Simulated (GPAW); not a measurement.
Write an ASE script for GPAW 26.7.0 that does the following.

* Task: band structure
* Functional: PBEsol
* Potentials or basis: PAW data sets generated in the run's folder for this functional
* Cutoff: 600 eV
* Basis: pw
* k mesh: 7 × 7 × 7
* Occupations: fermi-dirac, width 0.05 eV
* Spin: spin-orbit coupling, no magnetisation
* Maxiter: 150
* Band path: GXWKGLUWLK,UX
* Band points: 80
* spin axis theta (degrees): 90
* spin axis phi (degrees): 45
* Soc after scf: second variation

In2Au:

```
Au In
1.0
     0.00000    3.25100    3.25100
     3.25100    0.00000    3.25100
     3.25100    3.25100    0.00000
Au In
1 2
Direct
  0.00000 0.00000 0.00000
  0.75000 0.75000 0.75000
  0.25000 0.25000 0.25000
```

These files were run (other wordings do the same):

run.py

```python
import numpy as np
from ase import Atoms
from ase.dft.bandgap import bandgap
from ase.io import write
from ase.units import GPa
from gpaw import GPAW, PW, setup_paths
from gpaw.spinorbit import soc_eigenstates

setup_paths.insert(0, '.')

atoms = Atoms(['Au', 'In', 'In'],
              cell=[[0.0, 3.251, 3.251],
                    [3.251, 0.0, 3.251],
                    [3.251, 3.251, 0.0]],
              scaled_positions=[[0.0, 0.0, 0.0],
                                [0.75, 0.75, 0.75],
                                [0.25, 0.25, 0.25]],
              pbc=True)

calc = GPAW(mode=PW(600),
            xc='PBEsol',
            kpts={'size': (7, 7, 7), 'gamma': True},
            occupations={'name': 'fermi-dirac', 'width': 0.05},
            nbands=32,
            convergence={'density': 1e-05, 'energy': 1e-05},
            maxiter=150,
            txt='gpaw.txt')
atoms.calc = calc
energy = atoms.get_potential_energy()
forces = atoms.get_forces()
stress = atoms.get_stress()
calc.write('gs.gpw')
write('result.traj', atoms)
print(f'Energy: {energy:.6f} eV')
print('Forces (eV/A):')
print(forces.round(4))
print('Stress (GPa):', (stress / GPa).round(3))
print('Fermi level:', round(calc.get_fermi_level(), 4), 'eV')
print(f'Gap: {bandgap(calc)[0]:.4f} eV, direct: {bandgap(calc, direct=True)[0]:.4f} eV')

path = atoms.cell.bandpath('GXWKGLUWLK,UX', npoints=80, eps=1e-4)
bs_calc = calc.fixed_density(kpts=path, symmetry='off', nbands=48,
                             convergence={'bands': 'CBM+6.0', 'eigenstates': 1e-6}, txt='bands.txt')
bs = bs_calc.band_structure()
bs.write('bs.json')
print(f'Gap on the path: {bandgap(bs_calc)[0]:.4f} eV')

soc = soc_eigenstates(bs_calc, theta=90, phi=45)
np.savetxt('soc_bands.dat', soc.eigenvalues(), fmt='%.4f')
mesh = soc_eigenstates('gs.gpw', theta=90, phi=45)
np.savetxt('soc_mesh.dat', mesh.eigenvalues(), fmt='%.4f')
print('Fermi level with spin-orbit coupling:', round(mesh.fermi_level, 4), 'eV')
```

Potentials or basis: PAW data sets generated in the run's folder for this functional, pw.

Command:

```bash
$ gpaw-setup -f PBEsol Au In
$ OMP_NUM_THREADS=1 python run.py
```

It gave:

```yaml
Pressure: 1.1 GPa
Band_gap_along_the_path: none (metal or under the smearing width)
```

Caveat: with these Cu and Au data sets, volumes or pressures lay over 1.5 % or 2 GPa off other programs in two to four cells of ten; spin-orbit coupling was added after a scalar SCF, so levels and gaps hold it while energy, forces, pressure and moments don't; this program's spin-orbit splittings come out too wide for heavy elements.

Wall time 2.1 min on 1 thread of Arm Neoverse V2, on a shared host, peak memory 0.49 GiB.
